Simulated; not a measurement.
**ScAl3C3: XPS core lines**

Cell: a Materials Project structure (computed, not necessarily an observed phase), atoms as given, repeated to a supercell; a hole's nearest image is 5.8 Å away.

Space group P6_3/mmc (No. 194); a = 3.3452, c = 16.7226 Å, γ = 120.00°.

```csv
site,Wyckoff,site symmetry,x,y,z
Sc1,2a,-3m.,0.0000,0.0000,0.5000
Al7,4f,3m.,0.3333,0.6667,0.8702
Al16,2c,-6m2,0.3333,0.6667,0.2500
C25,2d,-6m2,0.3333,0.6667,0.7500
C31,4f,3m.,0.6667,0.3333,0.9127
```

One atom of each set is listed; the run and its k-mesh use a cell of 42 atoms with edges of 5.79, 5.79, 16.72 Å.

The numbers come from a DFT calculation (PBE, plane waves and PAW, scalar-relativistic, 420 eV cutoff, Γ-centred 5×5×2 k-points, Fermi–Dirac smearing 0.05 eV).

Each value is a total-energy difference between the cell with one core hole and the ground state (ΔSCF), counted from the Fermi energy. 

Ground-state potentials at the Al nuclei, against atom 7:

```csv
atom,first shell,ΔV (V)
7,4 C at 2.01–2.06 Å,0.00
16,3 C at 1.93 Å; also 2 C at 2.72 Å,-0.17
```

Task: The potential gives the initial-state shift. What are the full Al 2p shifts against atom 7, with the screening of the hole?

Result: atom 16: 0.24 eV (final-state part 0.42 eV).

Shifts between sites are good to a few tenths of an eV; absolute PBE values can be off by an eV or more. Multiplets, satellites and widths aren't calculated.

Run time: the run behind this (42 atoms in its input) took 16 min on one thread of Intel Xeon Platinum 8375C (Ice Lake). Launch command: `dft run input.yaml --threads 1 --pin off --max-ram 3072MiB --backend cpu --events-out ev --progress --plain --runs-dir out`. The host was shared, and the program was a development build.
